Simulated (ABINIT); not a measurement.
# ScS (Fm-3m) in ABINIT: single point with PBEsol

Aim: the single point of ScS with PBEsol.

Program: ABINIT 10.8.3 (patched build). These are calculated values, not measurements. Logs are shortened: lines on timing, memory, paths and dates and some standing lists are left out, and cuts for length are marked. The log counts tension as positive stress, the text compression.

## 1. The structure

Symmetry: Fm-3m, No. 225, cubic system. Conventional cell: a = 5.166 Å, b = 5.166 Å, c = 5.166 Å, α = 90.00°, β = 90.00°, γ = 90.00°. Sc (site symmetry m-3m) has 6 S at 2.58 Å as nearest neighbours. Around S (site symmetry m-3m) lie 6 Sc at 2.58 Å.

## 2. Single point, PBEsol, collinear spin, random start

File run.abi:

```
# Pseudopotentials
pp_dirpath "./"
pseudos "Sc.upf, S.upf"

# Structure
structure "poscar:POSCAR"
natom 2

# Plane-wave basis
ecut 45.0

# k points
kptopt 1
ngkpt 9 9 9
nshiftk 1
shiftk 0.0 0.0 0.0

# Exchange and correlation
ixc -116133

# Bands and occupations
nband 13
occopt 1

# Spin
nsppol 2
spinat
     0.0000000000     0.0000000000    -0.4600000000
     0.0000000000     0.0000000000     0.0000000000
spinmagntarget 1.0

# SCF cycle
nstep 100
tolvrs 1.0e-10
diemac 6.0

# Output
iomode 3
prtwf 0
prtden 0
prteig 0
prtebands 0
```

File POSCAR:

```
ScS
1.0
    0.0000000000      2.5830000000      2.5830000000
    2.5830000000      0.0000000000      2.5830000000
    2.5830000000      2.5830000000      0.0000000000
Sc S
1 1
Direct
    0.5000000000      0.5000000000      0.5000000000  Sc
    0.0000000000      0.0000000000      0.0000000000  S
```

Potentials or basis: PseudoDojo NC SR PBEsol v0.4 stringent.

Started as:

```sh
$ abinit run.abi > log 2>&1
```

run.abo:

```text
.Version 10.8.3 of ABINIT
 Symmetries : space group Fm -3 m (#225); Bravais cF (face-center cubic)
================================================================================
 Values of the parameters that define the memory need of the present run
     intxc =       0    ionmov =       0      iscf =       7    lmnmax =       6
     lnmax =       6     mgfft =      45  mpssoang =       3    mqgrid =    3001
     natom =       2  nloc_mem =       1    nspden =       2   nspinor =       1
    nsppol =       2      nsym =      48    n1xccc =    2501    ntypat =       2
    occopt =       1   xclevel =       2
       mpw =        3374          nfft =       91125          nkpt =          35
================================================================================
================================================================================

--------------------------------------------------------------------------------
------------- Echo of variables that govern the present computation ------------
--------------------------------------------------------------------------------
 -outvars: echo values of preprocessed input variables --------
            acell      1.0000000000E+00  1.0000000000E+00  1.0000000000E+00 Bohr
              amu      4.49559100E+01  3.20660000E+01
           diemac      6.00000000E+00
             ecut      4.50000000E+01 Hartree
              ixc     -116133
         kptrlatt        9    0    0      0    9    0      0    0    9
          kptrlen      6.21270569E+01
            natom           2
            nband          13
            ngfft          45      45      45
             nkpt          35
           nspden           2
           nsppol           2
            nstep         100
             nsym          48
           ntypat           2
           prtden           0
        prtebands           0
           prteig           0
            prtwf           0
            rprim      0.0000000000E+00  4.8811625832E+00  4.8811625832E+00
                       4.8811625832E+00  0.0000000000E+00  4.8811625832E+00
                       4.8811625832E+00  4.8811625832E+00  0.0000000000E+00
          spgroup         225
           spinat      0.0000000000E+00  0.0000000000E+00 -4.6000000000E-01
                       0.0000000000E+00  0.0000000000E+00  0.0000000000E+00
   spinmagntarget      1.00000000E+00
           tolvrs      1.00000000E-10
            typat      1  2
           xangst      2.5830000000E+00  2.5830000000E+00  2.5830000000E+00
                       0.0000000000E+00  0.0000000000E+00  0.0000000000E+00
            xcart      4.8811625832E+00  4.8811625832E+00  4.8811625832E+00
                       0.0000000000E+00  0.0000000000E+00  0.0000000000E+00
             xred      5.0000000000E-01  5.0000000000E-01  5.0000000000E-01
                       0.0000000000E+00  0.0000000000E+00  0.0000000000E+00
            znucl       21.00000   16.00000

================================================================================

 chkinp: Checking input parameters for consistency.

================================================================================
== DATASET  1 ==================================================================

--- !DatasetInfo
iteration_state: {dtset: 1, }
dimensions: {natom: 2, nkpt: 35, mband: 13, nsppol: 2, nspinor: 1, nspden: 2, mpw: 3374, }
cutoff_energies: {ecut:  45.0, pawecutdg:  -1.0, }
electrons: {nelect:   1.70000000E+01, charge:   0.00000000E+00, occopt:   1.00000000E+00, tsmear:   1.00000000E-02, }
meta: {optdriver: 0, ionmov: 0, optcell: 0, iscf: 7, paral_kgb: 0, }
...

 Real(R)+Recip(G) space primitive vectors, cartesian coordinates (Bohr,Bohr^-1):
 R(1)=  0.0000000  4.8811626  4.8811626  G(1)= -0.1024346  0.1024346  0.1024346
 R(2)=  4.8811626  0.0000000  4.8811626  G(2)=  0.1024346 -0.1024346  0.1024346
 R(3)=  4.8811626  4.8811626  0.0000000  G(3)=  0.1024346  0.1024346 -0.1024346
 Unit cell volume ucvol=  2.3259470E+02 bohr^3
 Angles (23,13,12)=  6.00000000E+01  6.00000000E+01  6.00000000E+01 degrees

 getcut: wavevector=  0.0000  0.0000  0.0000  ngfft=  45  45  45
         ecut(hartree)=     45.000   => boxcut(ratio)=   2.11078

--- Pseudopotential description ------------------------------------------------
- pspini: atom type   1  psp file is ./Sc.upf
12 -116133 2 -1 1642                          pspcod,pspxc,lmax,lloc,mmax
     nproj     2     2     2

- pspini: atom type   2  psp file is ./S.upf
12 -116133 2 -1 1146                          pspcod,pspxc,lmax,lloc,mmax
     nproj     2     2     2

   3.79239763E+02                                ecore*ucvol(ha*bohr**3)
--------------------------------------------------------------------------------

================================================================================

--- !BeginCycle
iteration_state: {dtset: 1, }
solver: {iscf: 7, nstep: 100, nline: 4, wfoptalg: 0, }
tolerances: {tolvrs: 1.00E-10, }
...

     iter   Etot(hartree)      deltaE(h)  residm     vres2   difmagsph maxmagsph
 ETOT  1  -59.406162800691    -5.941E+01 1.347E-01 3.888E+02 3.174E-01 3.174E-01
 ETOT  2  -59.431172888656    -2.501E-02 1.149E-01 7.786E+02 1.772E-01 4.946E-01
 ETOT  3  -59.470539315922    -3.937E-02 1.639E-02 9.334E+00 5.388E-02 4.407E-01
 ETOT  4  -59.471055751396    -5.164E-04 1.080E-02 2.142E-01 1.720E-02 4.463E-01
 ETOT  5  -59.471078033360    -2.228E-05 8.091E-03 1.110E-01 9.284E-03 4.494E-01
 ETOT  6  -59.471085753311    -7.720E-06 8.950E-03 2.517E-03 4.159E-03 4.521E-01
 ETOT  7  -59.471086222831    -4.695E-07 3.094E-03 7.982E-05 1.467E-03 4.526E-01
 ETOT  8  -59.471086278300    -5.547E-08 6.002E-03 1.612E-06 9.513E-05 4.526E-01
 ETOT  9  -59.471086291723    -1.342E-08 8.203E-04 9.259E-07 3.076E-05 4.526E-01
 ETOT 10  -59.471086295369    -3.646E-09 1.079E-03 7.363E-09 6.137E-06 4.526E-01
 ETOT 11  -59.471086296352    -9.834E-10 1.738E-04 1.664E-08 1.896E-06 4.526E-01
 ETOT 12  -59.471086296625    -2.725E-10 2.824E-04 1.601E-10 1.423E-06 4.526E-01
 ETOT 13  -59.471086296701    -7.609E-11 4.767E-05 8.905E-10 5.251E-07 4.526E-01
 ETOT 14  -59.471086296724    -2.268E-11 8.427E-05 7.007E-12 3.065E-07 4.526E-01

 At SCF step   14       vres2   =  7.01E-12 < tolvrs=  1.00E-10 =>converged.

 Cartesian components of stress tensor (hartree/bohr^3)
  sigma(1 1)= -1.23281425E-04  sigma(3 2)=  0.00000000E+00
  sigma(2 2)= -1.23281425E-04  sigma(3 1)=  0.00000000E+00
  sigma(3 3)= -1.23281425E-04  sigma(2 1)=  0.00000000E+00

--- !ResultsGS
iteration_state: {dtset: 1, }
comment   : Summary of ground state results
lattice_vectors:
- [  0.0000000,   4.8811626,   4.8811626, ]
- [  4.8811626,   0.0000000,   4.8811626, ]
- [  4.8811626,   4.8811626,   0.0000000, ]
lattice_lengths: [   6.90301,    6.90301,    6.90301, ]
lattice_angles: [ 60.000,  60.000,  60.000, ] # degrees, (23, 13, 12)
lattice_volume:   2.3259470E+02
convergence: {deltae: -2.268E-11, res2:  7.007E-12, residm:  8.427E-05, diffor: null, }
etotal    :  -5.94710863E+01
entropy   :   0.00000000E+00
fermie    :   4.08770207E-01
cartesian_stress_tensor: # hartree/bohr^3
- [ -1.23281425E-04,   0.00000000E+00,   0.00000000E+00, ]
- [  0.00000000E+00,  -1.23281425E-04,   0.00000000E+00, ]
- [  0.00000000E+00,   0.00000000E+00,  -1.23281425E-04, ]
pressure_GPa:   3.6271E+00
xred      :
- [  5.0000E-01,   5.0000E-01,   5.0000E-01, Sc]
- [  0.0000E+00,   0.0000E+00,   0.0000E+00,  S]
cartesian_forces: # hartree/bohr
- [ -0.00000000E+00,  -0.00000000E+00,  -0.00000000E+00, ]
- [ -0.00000000E+00,  -0.00000000E+00,  -0.00000000E+00, ]
force_length_stats: {min:   0.00000000E+00, max:   0.00000000E+00, mean:   0.00000000E+00, }
...

 Integrated electronic and magnetization densities in atomic spheres:
 ------------------------------------------------------------------------------------------------------------
 Radius=ratsph(iatom), smearing ratsm=  0.0000. Diff(up-dn)=approximate z local magnetic moment.
    Atom    Radius    up_density   dn_density  Total(up+dn)  Diff(up-dn)
    1 Sc   2.00000     4.486897     4.034297      8.521193     0.452600
    2  S   2.00000     2.019671     1.974933      3.994604     0.044738
 ------------------------------------------------------------------------------------------------------------
  Sum:                 6.506568     6.009230     12.515798     0.497338
 Total magnetization (from the atomic spheres):                0.497338
 Total magnetization (exact up - dn):                          1.000000

================================================================================

 ----iterations are completed or convergence reached----

 Mean square residual over all n,k,spin=   60.274E-08; max=  84.265E-06
 reduced coordinates (array xred) for    2 atoms
       0.500000000000      0.500000000000      0.500000000000
       0.000000000000      0.000000000000      0.000000000000
 rms dE/dt=  0.0000E+00; max dE/dt=  0.0000E+00; dE/dt below (all hartree)
    1       0.000000000000      0.000000000000      0.000000000000
    2       0.000000000000      0.000000000000      0.000000000000

 cartesian coordinates (angstrom) at end:
    1      2.58300000000000     2.58300000000000     2.58300000000000
    2      0.00000000000000     0.00000000000000     0.00000000000000

 cartesian forces (hartree/bohr) at end:
    1     -0.00000000000000    -0.00000000000000    -0.00000000000000
    2     -0.00000000000000    -0.00000000000000    -0.00000000000000
 frms,max,avg= 0.0000000E+00 0.0000000E+00   0.000E+00  0.000E+00  0.000E+00 h/b

 cartesian forces (eV/Angstrom) at end:
    1     -0.00000000000000    -0.00000000000000    -0.00000000000000
    2     -0.00000000000000    -0.00000000000000    -0.00000000000000
 frms,max,avg= 0.0000000E+00 0.0000000E+00   0.000E+00  0.000E+00  0.000E+00 e/A
 length scales=  1.000000000000  1.000000000000  1.000000000000 bohr
              =  0.529177210544  0.529177210544  0.529177210544 angstroms
 Fermi (or HOMO) energy (hartree) =   0.40877   Average Vxc (hartree)=  -0.40934
 Eigenvalues (hartree) for nkpt=  35  k points, SPIN UP:
 kpt#   1, nband= 13, wtk=  0.00137, kpt=  0.0000  0.0000  0.0000 (reduced coord)
  -1.48275   -0.70087   -0.70087   -0.70087   -0.21644    0.24849    0.24849    0.24849
   0.33752    0.33752    0.33752    0.36326    0.36326
 prteigrs : prtvol=0 or 1, do not print more k-points.

 Eigenvalues (hartree) for nkpt=  35  k points, SPIN DOWN:
 kpt#   1, nband= 13, wtk=  0.00137, kpt=  0.0000  0.0000  0.0000 (reduced coord)
  -1.46313   -0.68067   -0.68067   -0.68067   -0.20924    0.25279    0.25279    0.25279
   0.36320    0.36320    0.36320    0.37601    0.37601
 prteigrs : prtvol=0 or 1, do not print more k-points.

--- !EnergyTerms
iteration_state     : {dtset: 1, }
comment             : Components of total free energy in Hartree
kinetic             :  2.19275289885819E+01
hartree             :  1.08393505818872E+01
xc                  : -1.13043076866730E+01
Ewald energy        : -4.42347530793586E+01
psp_core            :  1.63047464935133E+00
local_psp           : -4.20532983650433E+01
non_local_psp       :  3.72391861453096E+00
total_energy        : -5.94710862967236E+01
total_energy_eV     : -1.61829069968821E+03
band_energy         : -6.11683406034899E+00
...

 Cartesian components of stress tensor (hartree/bohr^3)
  sigma(1 1)= -1.23281425E-04  sigma(3 2)=  0.00000000E+00
  sigma(2 2)= -1.23281425E-04  sigma(3 1)=  0.00000000E+00
  sigma(3 3)= -1.23281425E-04  sigma(2 1)=  0.00000000E+00

-Cartesian components of stress tensor (GPa)         [Pressure=  3.6271E+00 GPa]
- sigma(1 1)= -3.62706476E+00  sigma(3 2)=  0.00000000E+00
- sigma(2 2)= -3.62706476E+00  sigma(3 1)=  0.00000000E+00
- sigma(3 3)= -3.62706476E+00  sigma(2 1)=  0.00000000E+00

== END DATASET(S) ==============================================================
================================================================================

 -outvars: echo values of variables after computation  --------
            acell      1.0000000000E+00  1.0000000000E+00  1.0000000000E+00 Bohr
           etotal     -5.9471086297E+01
            fcart     -0.0000000000E+00 -0.0000000000E+00 -0.0000000000E+00
                      -0.0000000000E+00 -0.0000000000E+00 -0.0000000000E+00
            rprim      0.0000000000E+00  4.8811625832E+00  4.8811625832E+00
                       4.8811625832E+00  0.0000000000E+00  4.8811625832E+00
                       4.8811625832E+00  4.8811625832E+00  0.0000000000E+00
           strten     -1.2328142549E-04 -1.2328142549E-04 -1.2328142549E-04
                       0.0000000000E+00  0.0000000000E+00  0.0000000000E+00
           xangst      2.5830000000E+00  2.5830000000E+00  2.5830000000E+00
                       0.0000000000E+00  0.0000000000E+00  0.0000000000E+00
             xred      5.0000000000E-01  5.0000000000E-01  5.0000000000E-01
                       0.0000000000E+00  0.0000000000E+00  0.0000000000E+00
 Calculation completed.
```

Wall time 2.3 min (1 thread of Intel Xeon Platinum 8375C at 2.90GHz (Ice Lake), shared host); peak memory 0.15 GiB.

What came out:

| Quantity | Value |
| --- | --- |
| Free energy | -1618.2907 eV |
| Pressure | 3.6 GPa |
| Net moment | 1.00 μB per cell |
| Site moments | Sc +0.45; S +0.04 μB |
| Valence electrons inside the program's atomic spheres | Sc 8.52; S 3.99 |

Caveat: Libxc's GGAs can fail where the two spin gradients oppose each other; the total moment is fixed, so each spin has its own Fermi level.
